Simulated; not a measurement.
Crystal: Br.

```xyz
4
Lattice="3.3632 -2.3226 0.0000 3.3632 2.3226 0.0000 0.0000 0.0000 8.7023" Properties=species:S:1:pos:R:3 pbc="T T T"
Br    3.3632    0.6266    3.3948
Br    3.3632    1.6959    7.7459
Br    3.3632   -0.6266    5.3075
Br    3.3632   -1.6959    0.9564
```

A run of the program on this cell left the log below. Logs are shortened: lines on timing, memory, paths and dates and some standing lists are left out, and cuts for length are marked.

```text
Warning: RAYON_NUM_THREADS=2 ignored (pool sized by the plan → 2); use --threads N
Engine: dft, aarch64-unknown-linux-gnu
Pseudopotentials: kind: paw
Pseudopotential: Br, paw, valence charge 7, recommended cutoff 420 eV (normal), Br.paw
Functional definition: PBEsol
  exchange = pbesol_x
  correlation = pbesol_c
Crystal: 4 atoms, lattice volume = 135.953 Å³
Basis set: ecut = 420 eV, 2641 PW (Γ), exchange–correlation on 60×60×120 points (8 copies of the dense FFT grid, shifted against one another)
Bands: 18, of which v1, the nominal top of the filled ones, is band 14 counted from 1 (13 counted from 0)
Symmetry: 8 space group operations
Space group: Cmce (ITA 64), of the structure as read, at distance tolerance 5.1e-5 Å
k-points: 32 of 147
Non-local potential: Br, projectors of the file, l = 0: 2, l = 1: 2, l = 2: 2
PAW form: soft (Blöchl's): semilocal exchange-correlation on the pseudo side does not see the compensation charge
PAW frozen core: Br, regenerated for the run's functional, and the local potential with it (the file was generated under x = pbe(κ = 0.804, μ = 0.2195149727645171), c = pbe(β = 0.06672455060314922))
PAW one-centre angular grid: Br, 110 points (default); XC on 64 Gauss nodes
Initial density: superposition of atomic densities (neutral atoms: chi_scale 0, normalization atom), corrected by the library's trained network
Initial wavefunctions: pseudopotential atomic-orbital guess
Functional: x = pbesol(κ = 0.804, μ = 0.12345679012345678), c = pbesol(β = 0.046)
SCF iter   1: F=—  HF=-10945.647270 eV  |F-HF|=—  |Δ(HF+E_count)|=         —  Δρ=1.79e-3  dr2=3.70e-3  ethr=1.77e-3  ⟨swp⟩=6.7  Hψ=3464  notcnv=0
preconditioner: auto → Resta (q_TF=auto, 2.097 Å⁻¹)  ε∞=3.6  [insulator: Δε(μ)=1.832 eV  Ē_g=10.426 eV  σ=0.050 eV  W_gap=1.00  n_scr=22 (ndim 8)  ℏωp=16.9 eV  f_vac=0.000  D(μ)=0.00/eV (n_scr^D=0)  ε∞_Penn≈3.6]
SCF iter   2: F=—  HF=-10945.648865 eV  |F-HF|=—  |Δ(HF+E_count)|=   1.60e-3  Δρ=1.05e-3  dr2=1.25e-3  ethr=1.32e-5  ⟨swp⟩=2.5  Hψ=1356  notcnv=0
SCF iter   3: F=—  HF=-10945.649340 eV  |F-HF|=—  |Δ(HF+E_count)|=   4.76e-4  Δρ=1.77e-4  dr2=4.36e-5  ethr=4.48e-6  ⟨swp⟩=3.0  Hψ=1116  notcnv=0
SCF iter   4: F=—  HF=-10945.649354 eV  |F-HF|=—  |Δ(HF+E_count)|=   1.31e-5  Δρ=5.48e-5  dr2=5.11e-6  ethr=1.56e-7  ⟨swp⟩=3.0  Hψ=1216  notcnv=0
[... 153 lines left out ...]
Free energy (F): -10945.607931 eV
Harris-Foulkes:  -10945.607931 eV  (|F-HF|=1.82e-12)
Internal energy: -10945.607928 eV  (E = F + TS)
E sigma→0 (E₀):  -10945.607930 eV
Entropy (-TS):   -0.000003 eV (-0.001 meV/atom)
Fermi energy:    5.753098 eV
--- Per-component energies (eV) ---
  E_band       = -26.723469
  E_kinetic    = 531.366017
  E_local      = -680.613315  (includes V_loc(G=0)·N_el)
  E_nonlocal   = 283.384248
  E_hartree    = 149.637615
  E_xc         = -1042.749469
  E_vxc        = -411.696972  (∫ρ·V_xc dr)
  E_paw        = -8813.227431  (= ΣΔE_a)
  E_vpaw       = -48.438678  (= ΣTr[D̂ρ^β])
  E_aug_tail   = -0.000000  (compensation charges beyond the density's cutoff)
  E_ewald      = -1373.774675
  E_core_change = 0.369081  (= ΣΔE_core)
  E_smearing   = -0.000003  (= −TS)
  E_closure    = 0.000000  (closes the sum)
  Σ components = -10945.607931   (vs F -10945.607931, Δ=0.00e0)
--- Forces (eV/Å), atoms counted from 1 ---
  atom   1  Br     0.00000000     0.00187028    -0.00091482
  atom   2  Br     0.00000000    -0.00187028    -0.00091482
  atom   3  Br     0.00000000    -0.00187028     0.00091482
  atom   4  Br     0.00000000     0.00187028     0.00091482
  max |Σ_I F_I| component: 1.73e-18 eV/Å
--- Stress (GPa, compression-positive) ---
        5.005531       0.000000       0.000000
        0.000000       4.991275       0.000000
        0.000000       0.000000       5.017861
  P = ⅓ Tr σ = 5.0049 GPa (50.049 kbar)
--- Band table (eV; the first three rows and the last of 32) ---
  k-point 0: bands = ["-11.6447", "-10.5534", "-9.5185", "-7.4794", "-0.7329", "1.5539", "3.1424", "3.1983", "3.4171", "3.8302", "4.2050", "4.2163", "4.9484", "5.2445", "6.6889", "7.6881", "11.0852", "11.7535"]
  k-point 1: bands = ["-11.4758", "-11.0033", "-8.8663", "-7.9266", "-0.2109", "0.8832", "2.9988", "3.0889", "3.9050", "4.0856", "4.0895", "4.2766", "5.0490", "5.1902", "6.6071", "7.1503", "11.6491", "12.1139"]
  k-point 2: bands = ["-11.5018", "-10.4812", "-9.4095", "-7.5850", "-0.6800", "1.1920", "2.0466", "2.2451", "3.5610", "3.8911", "4.4270", "4.7455", "4.9601", "4.9859", "6.4538", "7.3877", "11.7903", "12.3855"]
  k-point 31: bands = ["-10.7481", "-10.3672", "-8.4503", "-7.8010", "-0.1288", "0.2485", "0.3240", "0.8123", "2.0518", "2.8955", "2.9548", "3.2743", "3.9926", "4.0591", "6.6542", "7.0183", "12.0669", "13.0795"]
--- Relaxed structure (10 steps of the walk, 9 accepted, 1 SCFs on fresh bases) ---
  F+E_penalty+E_count = -10945.60793116 eV   max|allowed force component| = 1.870e-3 eV/Å   (the final SCF, on the basis selected at the relaxed cell)
  cell:  # Å, volume = 97.3142 Å³
    - [3.063039667814302, -1.917038644081072, 0.0]
    - [3.063039667814302, 1.917038644081072, 0.0]
    - [0.0, 0.0, 8.286337817712665]
  atoms:
    - { symbol: Br, position: [0.32972861774258966, 0.6702713822574102, 0.3786811823225725] }
    - { symbol: Br, position: [0.17027138225741023, 0.8297286177425897, 0.8786811823225724] }
    - { symbol: Br, position: [0.6702713822574102, 0.32972861774258966, 0.6213188176774276] }
    - { symbol: Br, position: [0.8297286177425897, 0.17027138225741023, 0.12131881767742751] }
```

**Question.** What input gives this log?

**Answer.** Relaxation of cell and atoms with PBEsol, no spin polarisation. The files as run (others can give the same):

input.yaml
```yaml
crystal:
  lattice:
    - [3.36325, -2.32255, 0.0]
    - [3.36325, 2.32255, 0.0]
    - [0.0, 0.0, 8.7023]
  atoms:
    - { symbol: Br, position: [0.3651, 0.6349, 0.3901] }
    - { symbol: Br, position: [0.1349, 0.8651, 0.8901] }
    - { symbol: Br, position: [0.6349, 0.3651, 0.6099] }
    - { symbol: Br, position: [0.8651, 0.1349, 0.1099] }
hamiltonian:
  xc: pbesol
  pseudopotentials: { kind: paw }
kpoints:
  mp_grid: { grid: [7, 7, 3] }
scf:
  occupations: { method: fermi_dirac, width: 0.05 }
output:
  forces: true
  stress: true
  eigenvalues: true
relax:
  f_tol: 0.01
  max_steps: 40
  cell: { stress_tol: 0.05, p_target: 5.0 }
```

Potentials or basis: built-in PAW.
Run with:
```console
$ dft run input.yaml --threads 2 --pin off --max-ram 5632MiB --backend cpu --events-out ev --progress --plain --runs-dir out
```

Caveat: the volume moved by over 15 %; odd divisions of the mesh miss points on the zone boundary, where band edges often lie, so the gap on the mesh can be too wide; the plane-wave basis is chosen anew once the cell has moved, so the energies of steps on either side of that aren't comparable; the PAW data sets come from PBE, with cores solved anew for the run's functional, which leaves a small shift of forces and pressure.

The PBEsol cell relaxation behind this (4 atoms in its input) took 28 s of wall time on 2 threads of Arm Neoverse V2, with a peak memory of 0.39 GiB. The host was shared with other jobs. The program was a development build.
